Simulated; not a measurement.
Input and command of a calculation (plane waves; scalar-relativistic PAW potentials unless the input names others):

```yaml
crystal:
  lattice:
    - [0.0, 2.7350468812, 2.7350468812]
    - [2.7350468812, 0.0, 2.7350468812]
    - [2.7350468812, 2.7350468812, 0.0]
  atoms:
    - { symbol: Si, position: [0.75, 0.75, 0.75] }
    - { symbol: Si, position: [0.5, 0.5, 0.5] }
basis:
  ecutwfc: 420
kpoints:
  mp_grid: { grid: [8, 8, 8] }
hamiltonian:
  xc: pbe
scf:
  max_iter: 50
output:
  forces: true
  eigenvalues: true
  stress: true
```

```bash
dft run input.yaml --threads 4 --pin off --max-ram 8192MiB --backend cpu --events-out ev --progress --plain --runs-dir out
```

Task: What is wrong with this input?

Result: The program refuses it, because of no occupation method (scf.occupations: {"method": "gaussian", "width": 0.02} → not typed). With the sound run's settings it is accepted.

Abridged log:
```
Error: YAML parse error: `scf.occupations.method` is required: fixed only where the cell keeps a band gap throughout the run, explicit beside scf.occupations.values (under evaluate: without them), else a smearing such as fermi_dirac (scf.occupations.width is optional; its entry in the input reference gives the default)
```